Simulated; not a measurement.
**SrC₂ (C2/c): zone-centre phonons and dielectric response**

Perturbation theory with PBEsol on the PBEsol cell, ground state and force constants on a 6×6×4 mesh. The values are computed, spin-unpolarised, and not measurements.

It is monoclinic, C2/c (No. 15); a = 6.952 Å, b = 4.375 Å, c = 7.730 Å, β = 107.7° in the conventional setting, 18.66 Å³ an atom. Sr has 8 C at 2.73–2.93 Å; C has 1 C at 1.26 Å and 4 Sr at 2.73–2.93 Å.

```
Sr C
1.0
     3.47599   -2.18726   -0.00044
     3.47599    2.18726   -0.00044
    -2.35009    0.00000    7.36390
Sr C
2 4
Direct
  0.17484 0.82516 0.75000
  0.82516 0.17484 0.25000
  0.42231 0.12979 0.55893
  0.87021 0.57769 0.94107
  0.12979 0.42231 0.05893
  0.57769 0.87021 0.44107
```

Optical modes without the longitudinal term:
```json
{"ω (cm⁻¹)": "54", "degeneracy": "1", "IR intensity, summed over the level ((D/Å)²/amu)": "0.00"}
{"ω (cm⁻¹)": "108", "degeneracy": "1", "IR intensity, summed over the level ((D/Å)²/amu)": "0.00"}
{"ω (cm⁻¹)": "135", "degeneracy": "1", "IR intensity, summed over the level ((D/Å)²/amu)": "0.00"}
{"ω (cm⁻¹)": "208", "degeneracy": "1", "IR intensity, summed over the level ((D/Å)²/amu)": "8.97"}
{"ω (cm⁻¹)": "211", "degeneracy": "1", "IR intensity, summed over the level ((D/Å)²/amu)": "12.67"}
{"ω (cm⁻¹)": "213", "degeneracy": "1", "IR intensity, summed over the level ((D/Å)²/amu)": "0.00"}
{"ω (cm⁻¹)": "217", "degeneracy": "1", "IR intensity, summed over the level ((D/Å)²/amu)": "7.71"}
{"ω (cm⁻¹)": "224", "degeneracy": "1", "IR intensity, summed over the level ((D/Å)²/amu)": "0.00"}
{"ω (cm⁻¹)": "246", "degeneracy": "1", "IR intensity, summed over the level ((D/Å)²/amu)": "5.61"}
{"ω (cm⁻¹)": "247", "degeneracy": "1", "IR intensity, summed over the level ((D/Å)²/amu)": "5.37"}
{"ω (cm⁻¹)": "255", "degeneracy": "1", "IR intensity, summed over the level ((D/Å)²/amu)": "0.00"}
{"ω (cm⁻¹)": "275", "degeneracy": "1", "IR intensity, summed over the level ((D/Å)²/amu)": "0.00"}
{"ω (cm⁻¹)": "300", "degeneracy": "1", "IR intensity, summed over the level ((D/Å)²/amu)": "0.01"}
{"ω (cm⁻¹)": "1872", "degeneracy": "1", "IR intensity, summed over the level ((D/Å)²/amu)": "0.00"}
{"ω (cm⁻¹)": "1874", "degeneracy": "1", "IR intensity, summed over the level ((D/Å)²/amu)": "0.00"}
```

All optical modes at Γ are real, from 54 to 1874 cm⁻¹ without the longitudinal term; this says nothing of other wave vectors. The long-range field leaves the highest mode where it is. Of the real levels 6 are infrared active, the strongest at 211 cm⁻¹.

ε∞: a tensor with principal values 3.48, 3.81, 3.81. With the ions relaxed, ε⁰ is a tensor with principal values 8.7, 8.8, 9.5. Born charges, averaged over directions: Sr +2.34, C -1.17 e.

For comparison, on the r2SCAN cell the mean ε∞ is 3.36 with r2SCAN (ground state on 6×6×4; least gap 2.53 eV in its run on 8×8×4 and the special points), 3.53 with PBE (ground state on 6×6×4; least gap 2.20 eV in its run on 8×8×4 and the special points).

The runs are scalar-relativistic, without spin-orbit coupling.

Timing: 8 timed runs behind this took 5.8 s to 2 min of wall time each (median 36 s), on 4 threads of Arm Neoverse V1. For example: PBE band structure (6 atoms), 5.8 s; r2SCAN single point (6 atoms), 11 s; PBE relaxation (6 atoms), 19 s; PBEsol relaxation (6 atoms), 21 s; r2SCAN relaxation (6 atoms), 52 s; PBEsol phonon run, 82 s. Launch command: `dft run input.yaml --threads 4 --pin off --max-ram 5529MiB --backend cpu --events-out ev --progress --plain --runs-dir out`. The times give a sense of scale, and aren't a controlled comparison. The hosts were shared, and the program was a development build.
